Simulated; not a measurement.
# Sb: energy less free atoms and pressure against volume scale

Periodic Kohn-Sham DFT of a crystal at fixed atoms, scaled to volume_scale times the given cell; pressure positive in compression, energy less spherical unpolarised free atoms, largest_vzz the field gradient of largest size among the nuclei. The results are calculated, by an electronic-structure code.

The cell before it is scaled or strained (space group Pm-3m, No. 221):
```
cell vectors (Å)
   3.1600     0.0000     0.0000
   0.0000     3.1600     0.0000
   0.0000     0.0000     3.1600
atoms (fractions of the cell vectors)
Sb  0.00000  0.00000  0.00000
```

Settings of every row: method all-electron LAPW; functional PBE; relativity scalar; k mesh 12x12x12; filling fermi-dirac; smearing width 0.08 eV; basis error target 1 meV/atom; nucleus gaussian.

Atom start moment: 0 on all atoms.

Limits: no spin-orbit coupling on heavy atoms.

```
row  volume scale  V (Å³/atom)  energy less free atoms (eV/atom)  pressure (GPa)
  1        0.9405       29.677                           -4.0709            0.83
  2          0.98       30.923                                 ?               ?
  3             1       31.554                           -4.0618          -2.204
  4          1.02       32.186                           -4.0515          -3.016
  5          1.06       33.448                           -4.0221           -4.39
```

Question: what energy less free atoms and pressure should row 2 give?

Worked fit of energy less free atoms. Take u = (V_r/V)^(2/3) − 1 with V_r = 31.87 Å³ an atom, which is twice the finite (Eulerian) strain; such expansions in the strain, on which the Birch-Murnaghan equation of state is built, carry the rest volume and the bulk modulus. The shown rows have u = 0.04868, 0.00667, -0.00656, -0.0317. Least squares give energy less free atoms = −4.05705 − 0.7799 × u + 10.178 × u² eV/atom; a straight line predicts inner rows, each left out in turn, worse (root mean square 0.01 against 3.9e-06 eV/atom). All shown rows lie on it to the printed digit. Its lowest point lies at u = 0.0383, or V = 30.12 Å³ an atom, and the curvature there gives the bulk modulus at fixed shape and fractions, B = (4/9)(1 + u)² E″(u)/V = 51.9 GPa. The withheld row has u = 0.02031, so the fit gives −4.05705 − 0.7799 × (0.02031) + 10.178 × (0.02031)² = -4.0687 eV/atom.

The calculation gave -4.0688 eV/atom. The fit lies 0.0001 eV/atom (0.2 % of the column's range) above it, one unit of the last digit.

Worked fit of pressure. Take u = (V_r/V)^(2/3) − 1 with V_r = 31.87 Å³ an atom, which is twice the finite (Eulerian) strain; such expansions in the strain, on which the Birch-Murnaghan equation of state is built, carry the rest volume and the bulk modulus. The shown rows have u = 0.04868, 0.00667, -0.00656, -0.0317. Least squares give pressure = −2.6218 + 61.731 × u + 188.41 × u² GPa; a straight line predicts inner rows, each left out in turn, worse (root mean square 0.19 against 0.0052 GPa). The rows lie off it by 0.000, -0.002, 0.003, -0.001. The pressure vanishes at u = 0.0381, or V = 30.13 Å³ an atom, and there the bulk modulus at fixed shape and fractions is B = −V dP/dV = (2/3)(1 + u) dP/du = 52.6 GPa. The withheld row has u = 0.02031, so the fit gives −2.6218 + 61.731 × (0.02031) + 188.41 × (0.02031)² = -1.290 GPa.

The calculation gave -1.296 GPa. The fit lies 0.006 GPa (0.11 % of the column's range) above it; its largest miss of a shown row is 0.003 GPa.

Time and hardware: 5 timed runs behind this took 8.2 to 19 s of wall time each (median 8.5 s), on one thread (processor not recorded). The program was a development build.
